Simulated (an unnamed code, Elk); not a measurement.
## ScS: near-edge spectrum at the S L2,3 edge

```
CELL_PARAMETERS angstrom
0.00000 2.60879 2.60879
2.60879 0.00000 2.60879
2.60879 2.60879 0.00000
ATOMIC_POSITIONS crystal
Sc 0.50000 0.50000 0.50000
S 0.00000 0.00000 0.00000
```

Atoms are numbered in the order listed.

The cell is the one relaxed in the Materials Project (mp-1476), not relaxed further here; entries there can be hypothetical.

Spin polarisation is left out, and whether a magnetic state lies lower isn't shown here.

Theory: DFT, PBE, all-electron APW+lo, Dirac cores, scalar-relativistic bands with second-variational spin-orbit coupling in Elk 11.2.3 with local patches.

Numerical set-up: a Γ-centred 10×10×10 k mesh, Fermi–Dirac smearing of 0.272 eV, R·Kmax = 8 on the mean sphere radius, lmax = 10, no spin polarisation; Elk's stock basis has no local orbital for empty d or f shells, so empty levels can lie too high; the unnamed code's LAPW agrees with Elk's plain run of this crystal in finding no gap (where the two part, Elk's levels and gaps are left out); second-variational spin–orbit splittings of p shells run somewhat low.

The S 2p shell is put among the bands by a local orbital, and Im ε is summed over dipole transitions between independent particles: no core hole and no many-body shifts, Lorentzian width 0.27 eV, then smoothed by a Gaussian of σ = 0.45 eV. The mean is that of the xx, yy and zz components. Energies count from the threshold (the core level to the lowest empty state), 151 eV on the Kohn–Sham scale; measured edges lie higher. Transitions from the deeper spin–orbit partner start 1.3 eV higher, and overlap the range shown. Heights depend on the basis, and the smearing of the occupations adds weight just under the threshold. Peak positions grow less certain, by 1 to 2 eV, past some 12 eV over an onset, and fine ripples come from the finite k mesh.

Problem. Where do the distinct peaks (prominence of 5 units or more within the range shown) of the orientation-averaged spectrum lie (height, with the largest as 100)?

Solution. 3.0 eV (93), 8.1 eV (94), 14.4 eV (100).

Problem. Tabulate the spectrum, scaled to 100 at the maximum of the mean.

Solution. 
```tsv
E − threshold (eV)	mean
-1.4	6
-0.8	9
-0.2	17
0.4	30
1.0	47
1.6	63
2.2	77
2.8	91
3.4	92
4.0	89
4.6	88
5.1	83
5.7	77
6.3	76
6.9	82
7.5	88
8.1	94
8.7	91
9.3	85
9.9	77
10.5	70
11.1	70
11.7	75
12.3	82
12.9	82
13.5	87
14.0	98
14.6	99
15.2	94
15.8	94
16.4	90
17.0	86
17.6	87
```

Wall-clock times with 2 atoms in the input: unnamed code, 10 s, on one thread (processor not recorded). Time covers all that its run computed. The unnamed code was a development build.
